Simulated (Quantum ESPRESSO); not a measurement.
**KNbO3: zone-centre phonons under several settings**

```
CELL_PARAMETERS angstrom
4.02918 0.00000 0.00000
0.00000 4.02918 0.00000
0.00000 0.00000 4.02918
ATOMIC_POSITIONS crystal
Nb 0.50000 0.50000 0.50000
K 0.00000 0.00000 0.00000
O 0.50000 0.50000 0.00000
O 0.50000 0.00000 0.50000
O 0.00000 0.50000 0.50000
```

Measurements of this composition are mostly on another form, of space group No. 38.

All runs used Quantum ESPRESSO 7.5; no spin polarisation; occupations smeared at first, fixed for the response.

```csv
level,potentials,k mesh (s: shifted),geometry,cutoff (eV),volume (Å³/atom),pressure (GPa),lowest optical mode without the field (cm⁻¹),highest optical mode without the field (cm⁻¹),sum of the Born charges (e)
PBE+D2,PseudoDojo 0.4.1 SR PBE standard,6 × 6 × 6s,relaxed cell,1143,12.78,0.0,191i,496,0.03
rev-vdW-DF2,PseudoDojo 0.4.1 SR PBE standard,4 × 4 × 4s,relaxed cell,1143,12.85,0.0,149i,487,0.28
vdW-DF-cx,PseudoDojo 0.4.1 SR PBE standard,4 × 4 × 4s,relaxed cell,1143,12.73,0.0,136i,492,0.29
RPBE,PseudoDojo 0.4.1 SR PBE standard,6 × 6 × 6s,relaxed cell,1143,13.31,0.0,270i,453,0.04
PBEsol,PseudoDojo 0.4.1 SR PBEsol standard,6 × 6 × 6s,"given cell, atoms relaxed",1143,13.08,?,?,?,?
PBE,SSSP 1.3 efficiency PBE,6 × 6 × 6s,relaxed cell,816,13.06,0.0,226i,468,0.02
PBE,PseudoDojo 0.4.1 SR PBE standard,6 × 6 × 6s,"given cell, atoms relaxed",1143,13.08,-0.7,234i,465,0.04
LDA,PseudoDojo 0.4.1 SR LDA standard,6 × 6 × 6s,"given cell, atoms relaxed",1143,13.08,-10.5,242i,454,0.03
```

What stands in the row left open?

Pressure -5.9 GPa; lowest optical mode without the field 241i cm⁻¹; highest optical mode without the field 457 cm⁻¹; sum of the Born charges 0.04 e.

Values marked i are imaginary: the cell is unstable against those modes at that level, or the meshes are too thin.

Caveats: some modes are imaginary; the potentials were made for another functional, which shifts forces and pressure (some runs); the cell is more than 3 GPa from zero pressure, which shifts response properties (some runs).

For the row left open. Caveat: some modes are imaginary; the cell is more than 3 GPa from zero pressure, which shifts response properties.

Wall time of the runs: vdW-DF-cx phonon run, 13 min; PBEsol phonon run, 16 min; PBE+D2 phonon run, 18 min; RPBE phonon run, 18 min; LDA phonon run, 21 min; PBE phonon run (2 runs), 21 to 26 min each; rev-vdW-DF2 phonon run, 29 min. They ran on one thread of various Arm Neoverse processors. Each time covers all that its run computed. The hosts were shared with other jobs.
